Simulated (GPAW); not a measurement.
# Bi (Im-3m) in GPAW: notebook

The runs below take Bi through equation of state, band structure, with PBE, optB88-vdW, LDA, PBEsol, C09-vdW.

All numbers are computed with GPAW 26.7.0; they aren't measurements. Logs are shortened: lines on timing, memory, paths and dates and some standing lists are left out, and cuts for length are marked. The log counts tension as positive stress, the text compression.

**1. Starting point**

Symmetry: Im-3m, No. 229, cubic system. The conventional cell has a = 3.963 Å, b = 3.963 Å, c = 3.963 Å, α = 90.00°, β = 90.00°, γ = 90.00°. Bi (site symmetry m-3m) has 8 Bi at 3.43 Å as nearest neighbours.

This isn't the form of Bi at room conditions, which is rhombohedral.

**2. Equation of state, PBE**

run.py

```python
from ase.eos import EquationOfState
from ase.io import Trajectory, read
from ase.units import GPa
from gpaw import GPAW, PW

atoms = read('Bi.cif')

traj = Trajectory('eos.traj', 'w')
volumes, energies = [], []
for x in [0.94, 0.96, 0.98, 1.0, 1.02, 1.04, 1.06]:
    a = atoms.copy()
    a.set_cell(atoms.cell * x**(1 / 3), scale_atoms=True)
    calc = GPAW(mode=PW(600),
                xc='PBE',
                kpts={'size': (9, 9, 9), 'gamma': True},
                occupations={'name': 'fermi-dirac', 'width': 0.05},
                nbands=15,
                convergence={'density': 1e-05, 'energy': 1e-05},
                maxiter=150,
                txt=f'eos-{x:.2f}.txt')
    a.calc = calc
    energies.append(a.get_potential_energy(force_consistent=True))
    volumes.append(a.get_volume())
    p = -a.get_stress()[:3].mean() / GPa
    calc.write(f'eos-{x:.2f}.gpw')
    traj.write(a)
    print(f'{x:.2f} {volumes[-1]:10.4f} A^3 {energies[-1]:14.6f} eV {p:9.3f} GPa', flush=True)

v0, e0, B = EquationOfState(volumes, energies, eos='birchmurnaghan').fit()
print(f'V0 = {v0:.4f} A^3, E0 = {e0:.6f} eV, B0 = {B / GPa:.2f} GPa')
```

Bi.cif

```cif
data_Bi
_cell_length_a 3.43193835
_cell_length_b 3.43193835
_cell_length_c 3.43193835
_cell_angle_alpha 109.47122063
_cell_angle_beta 109.47122063
_cell_angle_gamma 109.47122063
_space_group_name_H-M_alt 'P1'
_space_group_name_Hall 'P 1'
_space_group_IT_number 1
loop_
_space_group_symop_operation_xyz
'x,y,z'
loop_
_atom_site_label
_atom_site_type_symbol
_atom_site_symmetry_multiplicity
_atom_site_Wyckoff_symbol
_atom_site_fract_x
_atom_site_fract_y
_atom_site_fract_z
_atom_site_occupancy
Bi1 Bi 1 a 0.0000000000 0.0000000000 0.0000000000 1
```

Potentials or basis: GPAW PAW data sets (gpaw-data 1.2.1), pw.

Launch:

```console
> OMP_NUM_THREADS=1 python run.py
```

Standard output:

```text
__  _  _
 | _ |_)|_||  |
 |__||  | ||/\| - 26.7.0

Input parameters:
  mode=PW(ecut=600.0),
  convergence={'density': 1e-05, 'energy': 1e-05},
  kpts=MonkhorstPack(size=(9, 9, 9), gamma=True),
  maxiter=150,
  nbands=15,
  occupations=Occupations(name='fermi-dirac', width=0.05),
  xc=XC(name='PBE')

Diagonalizing LCAO Hamiltonian
Converting LCAO to pw mode

       Bi

Atoms  # Å, Bohr magnetons
|   | symbol |        x |        y |        z |    initial magnetic moments |
|---|--------|----------|----------|----------|-----------------------------|
| 0 |     Bi | 0.000000 | 0.000000 | 0.000000 | ( 0.0000,  0.0000,  0.0000) |

Unit cell  # Å
| periodic |         x |         y |        z |  lengths |     angles |
|----------|-----------|-----------|----------|----------|------------|
|      yes |  3.361879 |  0.000000 | 0.000000 | 3.361879 | 109.471221 |
|      yes | -1.120626 |  3.169610 | 0.000000 | 3.361879 | 109.471221 |
|      yes | -1.120626 | -1.584805 | 2.744963 | 3.361879 | 109.471221 |

Number of symmetries: 48
Symmetry operations  # r_c * U_cc + t_c -> r_c
|    | kind |            matrix            |
|----|------|------------------------------|
|  0 |  σ   |  1, 1, 1,  0, 0,-1,  0,-1, 0 |
|  1 |  C4  |  1, 1, 1,  0, 0,-1, -1, 0, 0 |
|  2 |  C2  |  1, 1, 1,  0,-1, 0,  0, 0,-1 |
|  3 |  S6  |  1, 1, 1,  0,-1, 0, -1, 0, 0 |
|  4 |  S6  |  1, 1, 1, -1, 0, 0,  0, 0,-1 |
|  5 |  C4  |  1, 1, 1, -1, 0, 0,  0,-1, 0 |
|  6 |  E   |  1, 0, 0,  0, 1, 0,  0, 0, 1 |
|  7 |  σ   |  1, 0, 0,  0, 1, 0, -1,-1,-1 |
|  8 |  σ   |  1, 0, 0,  0, 0, 1,  0, 1, 0 |
|  9 |  C3  |  1, 0, 0,  0, 0, 1, -1,-1,-1 |
| 10 |  C3  |  1, 0, 0, -1,-1,-1,  0, 1, 0 |
| 11 |  σ   |  1, 0, 0, -1,-1,-1,  0, 0, 1 |
| 12 |  σ   |  0, 1, 0,  1, 0, 0,  0, 0, 1 |
| 13 |  C2  |  0, 1, 0,  1, 0, 0, -1,-1,-1 |
| 14 |  C3  |  0, 1, 0,  0, 0, 1,  1, 0, 0 |
| 15 |  S4  |  0, 1, 0,  0, 0, 1, -1,-1,-1 |
| 16 |  S4  |  0, 1, 0, -1,-1,-1,  1, 0, 0 |
| 17 |  C3  |  0, 1, 0, -1,-1,-1,  0, 0, 1 |
| 18 |  C3  |  0, 0, 1,  1, 0, 0,  0, 1, 0 |
| 19 |  S4  |  0, 0, 1,  1, 0, 0, -1,-1,-1 |
| 20 |  σ   |  0, 0, 1,  0, 1, 0,  1, 0, 0 |
| 21 |  C3  |  0, 0, 1,  0, 1, 0, -1,-1,-1 |
| 22 |  C2  |  0, 0, 1, -1,-1,-1,  1, 0, 0 |
| 23 |  S4  |  0, 0, 1, -1,-1,-1,  0, 1, 0 |
| 24 |  C4  |  0, 0,-1,  1, 1, 1,  0,-1, 0 |
| 25 |  σ   |  0, 0,-1,  1, 1, 1, -1, 0, 0 |
| 26 |  S6  |  0, 0,-1,  0,-1, 0,  1, 1, 1 |
| 27 |  C2  |  0, 0,-1,  0,-1, 0, -1, 0, 0 |
| 28 |  C4  |  0, 0,-1, -1, 0, 0,  1, 1, 1 |
| 29 |  S6  |  0, 0,-1, -1, 0, 0,  0,-1, 0 |
| 30 |  S6  |  0,-1, 0,  1, 1, 1,  0, 0,-1 |
| 31 |  C4  |  0,-1, 0,  1, 1, 1, -1, 0, 0 |
| 32 |  C4  |  0,-1, 0,  0, 0,-1,  1, 1, 1 |
| 33 |  S6  |  0,-1, 0,  0, 0,-1, -1, 0, 0 |
| 34 |  σ   |  0,-1, 0, -1, 0, 0,  1, 1, 1 |
| 35 |  C2  |  0,-1, 0, -1, 0, 0,  0, 0,-1 |
| 36 |  C2  | -1, 0, 0,  1, 1, 1,  0, 0,-1 |
| 37 |  S6  | -1, 0, 0,  1, 1, 1,  0,-1, 0 |
| 38 |  S6  | -1, 0, 0,  0, 0,-1,  1, 1, 1 |
| 39 |  C2  | -1, 0, 0,  0, 0,-1,  0,-1, 0 |
| 40 |  C2  | -1, 0, 0,  0,-1, 0,  1, 1, 1 |
| 41 |  i   | -1, 0, 0,  0,-1, 0,  0, 0,-1 |
| 42 |  S4  | -1,-1,-1,  1, 0, 0,  0, 1, 0 |
| 43 |  C3  | -1,-1,-1,  1, 0, 0,  0, 0, 1 |
| 44 |  C3  | -1,-1,-1,  0, 1, 0,  1, 0, 0 |
| 45 |  σ   | -1,-1,-1,  0, 1, 0,  0, 0, 1 |
| 46 |  S4  | -1,-1,-1,  0, 0, 1,  1, 0, 0 |
| 47 |  C2  | -1,-1,-1,  0, 0, 1,  0, 1, 0 |

BZ-sampling:
  Number of BZ points: 729
  Number of IBZ points: 35

  Monkhorst-Pack size: [9, 9, 9]
  Monkhorst-Pack shift: [0, 0, 0]

K-points  # in reciprocal-cell coordinates
|     |                                coordinates |     weight |
|-----|--------------------------------------------|------------|
|   0 | (  0.00000000,   0.00000000,   0.00000000) | 0.00137174 |
|   1 | (  0.11111111,   0.00000000,   0.00000000) | 0.01646091 |
|   2 | (  0.11111111,   0.11111111,  -0.11111111) | 0.00823045 |
|   3 | (  0.22222222,   0.00000000,  -0.11111111) | 0.03292181 |
|   4 | (  0.22222222,   0.00000000,   0.00000000) | 0.01646091 |
|   5 | (  0.22222222,   0.11111111,  -0.11111111) | 0.03292181 |
|   6 | (  0.22222222,   0.22222222,  -0.22222222) | 0.00823045 |
|   7 | (  0.33333333,  -0.11111111,  -0.11111111) | 0.01097394 |
|   8 | (  0.33333333,   0.00000000,  -0.11111111) | 0.06584362 |
|   9 | (  0.33333333,   0.00000000,   0.00000000) | 0.01646091 |
| ... |                                            |            |
|  34 | (  0.44444444,   0.44444444,   0.44444444) | 0.01097394 |

Plane wave coefficients: 984
Cutoff: 600.0 eV

Spin-components: 1 (collinear spins)
Bands:           15
Projectors:      6
Spin-degeneracy: 2
Datatype:        complex128

Parallelization:
  kpt:    1
  domain: 1
  band:   1

Density:
  Valence electrons: 15.0
  Components: 1
  Grid points: [20 20 20]
  Charge: 0.0  # |e|

Potential:
  Grid points: [20 20 20]

species:
  Bi:
    name:    Bismuth
    Z:       83.0
    valence: 15
    core:    68
    charge:  0.0  # [|e|]
    compensation charges:
      type: gauss
      rc: 0.38  # [Å]
      lmax: 2
    cutoffs:
      filter: 2.23  # [Å]
      core: 2.33  # [Å]
    projectors
    | kind |    occ | energy [eV] | rcut [Å] |
    |------|--------|-------------|----------|
    |   6s |  2.000 |     -14.385 |    1.286 |
    |   6p |  3.000 |      -4.580 |    1.275 |
    |   5d | 10.000 |     -27.119 |    1.349 |
    |    s |        |      12.827 |    1.286 |
    |    p |        |      22.631 |    1.275 |
    |    d |        |       0.093 |    1.349 |

    Using partial waves for Bi as LCAO basis

Reference energy: -584848.382953  # eV

eigensolver:
  PPCG
  Converge bands: occupied
  niter=2

density mixing:
  MSR1-Mixer
  Pratt-step length: 0.05
  Maximum mixing coefficient: 0.75
  Old densities: 10
  SVD Regularization: 0.005
  Good broyden scale: 1.0
  Trust region scale: 1.0
  Backstep threshold: 4.0
  History deletion threshold: 6.0
  Fourier metric: weight=20.0, sigma=0.015

occupation numbers:
  Fermi-Dirac:
    width: 0.0500  # eV

poisson solver:
  ecut: 4800.0  # eV

xc functional:
  name: PBE with 2 nearest neighbor stencil

convergence criteria:
[... 6 lines left out ...]
|iter     | |      energy | eigst |  dens |
|---------|-|-------------|-------|-------|
|iter:   1| |   -4.516099 | -0.40 |       |
|iter:   2| |   -4.518297 | -2.90 | -1.83 |
|iter:   3| |   -4.522494 | -3.27 | -1.86 |
|iter:   4| |   -4.524776 | -3.78 | -2.22 |
|iter:   5| |   -4.525288 | -4.24 | -2.63 |
|iter:   6| |   -4.525282 | -6.87 | -3.49 |
|iter:   7| |   -4.525283c| -7.52c| -4.06 |
|iter:   8| |   -4.525283c| -7.73c| -5.10c|

Converged in 8 steps
Energy contributions relative to reference atoms: (reference = -584848.382953)

Energy contributions:
  Kinetic:          19.348543
  Coulomb:         -17.364164
  Zero:             -1.486801
  External:          0.000000
  Xc:               -5.020271
  Entropy:          -0.005178
  Spinorbit:         0.000000
  ----------------------------
  Free energy:      -4.527871
  Extrapolated:     -4.525283

dipole moment: (-4.361976, -6.168765, -10.684615)  # |e|*Ang

Fermi level: 8.546
Eigenvalues  # (at kpt = [0.000, 0.000, 0.000])
| band index |      eig [eV] | occ [0-2] |
|------------|---------------|-----------|
|          0 |       -14.859 |     2.000 |
|          1 |       -14.859 |     2.000 |
|          2 |       -14.859 |     2.000 |
|          3 |       -14.703 |     2.000 |
|          4 |       -14.703 |     2.000 |
|          5 |        -5.446 |     2.000 |
|          6 |        13.995 |     0.000 |
|          7 |        13.995 |     0.000 |
|          8 |        13.995 |     0.000 |
|          9 |        18.525 |     0.000 |
|         10 |        19.016 |     0.000 |
|         11 |        19.016 |     0.000 |
|         12 |        19.016 |     0.000 |
|         13 |        20.476 |     0.000 |
|         14 |        20.476 |     0.000 |

No gap
No difference between direct/indirect transitions

Stress tensor  # eV/Ang^3
|         x |         y |         z |
|-----------|-----------|-----------|
| -0.029114 |  0.000000 |  0.000000 |
|  0.000000 | -0.029114 |  0.000000 |
|  0.000000 |  0.000000 | -0.029114 |

# Writing to eos-0.94.gpw (mode='')
```

eos-0.96.txt:

```text
SCF iterations
|iter     | |      energy | eigst |  dens |
|---------|-|-------------|-------|-------|
|iter:   1| |   -4.531424 | -0.43 |       |
|iter:   2| |   -4.533594 | -2.91 | -1.82 |
|iter:   3| |   -4.538178 | -3.29 | -1.85 |
|iter:   4| |   -4.540431 | -3.79 | -2.22 |
|iter:   5| |   -4.540918 | -4.27 | -2.64 |
[... 36 lines left out ...]
|         11 |        18.741 |     0.000 |
|         12 |        18.741 |     0.000 |
|         13 |        20.064 |     0.000 |
|         14 |        20.064 |     0.000 |

No gap
No difference between direct/indirect transitions

Stress tensor  # eV/Ang^3
|         x |         y |         z |
|-----------|-----------|-----------|
| -0.020258 |  0.000000 |  0.000000 |
|  0.000000 | -0.020258 |  0.000000 |
|  0.000000 |  0.000000 | -0.020258 |

# Writing to eos-0.96.gpw (mode='')
```

It took 29 s on 1 thread of AMD EPYC 9B14 (Zen 4), shared host; peak memory 0.18 GiB.

What came out:

- Equilibrium volume: 31.56 Å³/atom
- Bulk modulus: 53 GPa
- Pressure derivative of the bulk modulus: 4.1 (rough: it moves with the points fitted)

Energy against volume, from the lowest point:
| volume (Å³/atom) | energy (meV/atom) |
| --- | --- |
| 29.250 | 31.73 |
| 29.872 | 16.30 |
| 30.495 | 6.16 |
| 31.117 | 0.88 |
| 31.739 | 0.00 |
| 32.362 | 3.07 |
| 32.984 | 9.65 |

Caveat: spin-orbit coupling is left out, which moves the levels of the heavy elements.

**3. Equation of state, optB88-vdW**

run.py

```python
from ase.eos import EquationOfState
from ase.io import Trajectory
from ase.spacegroup import crystal
from ase.units import GPa
from gpaw import GPAW, PW

# Bi 2a
atoms = crystal(['Bi'],
                basis=[[0.0, 0.0, 0.0]],
                spacegroup=229, setting=1,  # Im-3m
                cellpar=[3.96286106, 3.96286106, 3.96286106, 90.0, 90.0, 90.0],
                primitive_cell=True)

traj = Trajectory('eos.traj', 'w')
volumes, energies = [], []
for x in [0.94, 0.96, 0.98, 1.0, 1.02, 1.04, 1.06]:
    a = atoms.copy()
    a.set_cell(atoms.cell * x**(1 / 3), scale_atoms=True)
    calc = GPAW(mode=PW(600),
                xc={'name': 'optB88-vdW', 'backend': 'libvdwxc'},
                kpts={'size': (9, 9, 9), 'gamma': True},
                occupations={'name': 'fermi-dirac', 'width': 0.05},
                nbands=15,
                convergence={'density': 1e-05, 'energy': 1e-05},
                maxiter=150,
                legacy_gpaw=True,
                txt=f'eos-{x:.2f}.txt')
    a.calc = calc
    energies.append(a.get_potential_energy(force_consistent=True))
    volumes.append(a.get_volume())
    calc.write(f'eos-{x:.2f}.gpw')
    traj.write(a)
    print(f'{x:.2f} {volumes[-1]:10.4f} A^3 {energies[-1]:14.6f} eV', flush=True)

v0, e0, B = EquationOfState(volumes, energies, eos='birchmurnaghan').fit()
print(f'V0 = {v0:.4f} A^3, E0 = {e0:.6f} eV, B0 = {B / GPa:.2f} GPa')
```

Potentials or basis: GPAW PAW data sets (gpaw-data 1.2.1), pw.

Launch:

```console
> OMP_NUM_THREADS=1 python run.py
```

It took 32 s on 1 thread of AMD EPYC 9B14 (Zen 4), shared host; peak memory 0.18 GiB.

The run converged. Its results:

```yaml
Equilibrium_volume: 31.98 Å³/atom
Bulk_modulus: 54 GPa
Pressure_derivative_of_the_bulk_modulus: 3.8
```

Energy against volume, from the lowest point:
```
volume (Å³/atom)  energy (meV/atom)
          29.250              45.00
          29.872              25.78
          30.495              12.30
          31.117               3.79
          31.739               0.00
          32.362               0.46
          32.984               4.72
```

Caveat: the PAW data sets were made with another functional, which shifts forces and pressure a little; spin-orbit coupling is left out, which moves the levels of the heavy elements.

**4. Equation of state, LDA**

run.py

```python
from ase.eos import EquationOfState
from ase.io import Trajectory, read
from ase.units import GPa
from gpaw import GPAW, PW

atoms = read('POSCAR')

traj = Trajectory('eos.traj', 'w')
volumes, energies = [], []
for x in [0.94, 0.96, 0.98, 1.0, 1.02, 1.04, 1.06]:
    a = atoms.copy()
    a.set_cell(atoms.cell * x**(1 / 3), scale_atoms=True)
    calc = GPAW(mode=PW(800),
                xc='LDA',
                kpts={'size': (9, 9, 9), 'gamma': True},
                occupations={'name': 'fermi-dirac', 'width': 0.05},
                setups='hgh',
                nbands=-8,
                convergence={'density': 1e-05, 'energy': 1e-05},
                maxiter=150,
                txt=f'eos-{x:.2f}.txt')
    a.calc = calc
    energies.append(a.get_potential_energy(force_consistent=True))
    volumes.append(a.get_volume())
    p = -a.get_stress()[:3].mean() / GPa
    calc.write(f'eos-{x:.2f}.gpw')
    traj.write(a)
    print(f'{x:.2f} {volumes[-1]:10.4f} A^3 {energies[-1]:14.6f} eV {p:9.3f} GPa', flush=True)

v0, e0, B = EquationOfState(volumes, energies, eos='birchmurnaghan').fit()
print(f'V0 = {v0:.4f} A^3, E0 = {e0:.6f} eV, B0 = {B / GPa:.2f} GPa')
```

POSCAR

```
Bi
1.0
   -1.9814305318      1.9814305318      1.9814305318
    1.9814305318     -1.9814305318      1.9814305318
    1.9814305318      1.9814305318     -1.9814305318
Bi
1
Direct
    0.0000000000      0.0000000000      0.0000000000
```

Potentials or basis: HGH pseudopotentials, pw.

Launch:

```console
> OMP_NUM_THREADS=1 python run.py
```

It took 36 s on 1 thread of AMD EPYC 9B14 (Zen 4), shared host; peak memory 0.18 GiB.

It converged, with:

| Property | Result |
| --- | --- |
| Equilibrium volume | 29.25 Å³/atom (rough: see the caveat) |
| Bulk modulus | 64 GPa (rough) |

Energy against volume, from the lowest point:
```csv
volume (Å³/atom),energy (meV/atom)
29.250,0.00
29.872,2.56
30.495,9.78
31.117,21.19
31.739,36.34
32.362,54.78
32.984,76.08
```

Caveat: the minimum lies near or beyond the end of the volumes run; spin-orbit coupling is left out, which moves the levels of the heavy elements; HGH potentials are hard and often keep d shells in the core, so these values are rough.

(Continued in part 2 of 2.)
